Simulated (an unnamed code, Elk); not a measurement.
Changing the Hamiltonian for BAs

```yaml
crystal:
  lattice:
    - [0.00000, 2.38850, 2.38850]
    - [2.38850, 0.00000, 2.38850]
    - [2.38850, 2.38850, 0.00000]
  atoms:
    - { symbol: B, position: [0.00000, 0.00000, 0.00000] }
    - { symbol: As, position: [0.75000, 0.75000, 0.75000] }
```

Atom numbers follow the list: B1, As2.

The conventional cell has a = 4.777 Å, b = 4.777 Å, c = 4.777 Å, α = 90.00°, β = 90.00°, γ = 90.00°. Around B (atom 1) lie 4 As at 2.07 Å. Around As (atom 2) lie 4 B at 2.07 Å.

The cell is COD entry 9008833, as deposited and not checked against the literature; nothing was relaxed.

Method: DFT, PBE, all-electron APW+lo, Dirac cores, scalar-relativistic bands (Elk 11.2.3 with local patches).

Settings: a Γ-centred 12×12×12 k mesh, Fermi–Dirac smearing of 0.0544 eV, R·Kmax = 8 on the mean sphere radius, lmax = 10, no spin polarisation; the unnamed code's LAPW agrees with Elk's plain run of this crystal within 0.15 eV in the gap (where the two part, Elk's levels and gaps are left out).

Sphere radii are held at B 1.53, As 2.04 bohr in all runs.

```json
{"run": "base (PBE)", "gap on the k mesh (eV)": "?", "sphere charge B1 (e)": "3.339", "sphere charge As2 (e)": "30.579"}
{"run": "spin-orbit coupling on", "gap on the k mesh (eV)": "1.13", "sphere charge B1 (e)": "3.339", "sphere charge As2 (e)": "30.579"}
{"run": "TB-mBJ exchange potential", "gap on the k mesh (eV)": "?", "sphere charge B1 (e)": "?", "sphere charge As2 (e)": "30.566"}
{"run": "functional AM05", "gap on the k mesh (eV)": "1.13", "sphere charge B1 (e)": "3.326", "sphere charge As2 (e)": "30.583"}
{"run": "functional LDA", "gap on the k mesh (eV)": "1.14", "sphere charge B1 (e)": "3.335", "sphere charge As2 (e)": "30.603"}
```

Q: Give the missing entry: row "TB-mBJ exchange potential", column "sphere charge B1 (e)".

A: 3.294.

Q: Fill in "gap on the k mesh (eV)" for the row "base (PBE)".

A: 1.19.

Q: Fill in "gap on the k mesh (eV)" for the row "TB-mBJ exchange potential".

A: 1.75.

TB-mBJ is a potential without an energy functional, made for band gaps.

Timing: 6 timed runs behind this (inputs of 2 atoms; 1 unconverged or failed), on one thread of Intel Xeon 6975P-C (Granite Rapids), where recorded. Of these: unnamed code, 37 s. Some hosts were shared, and the unnamed code was a development build.
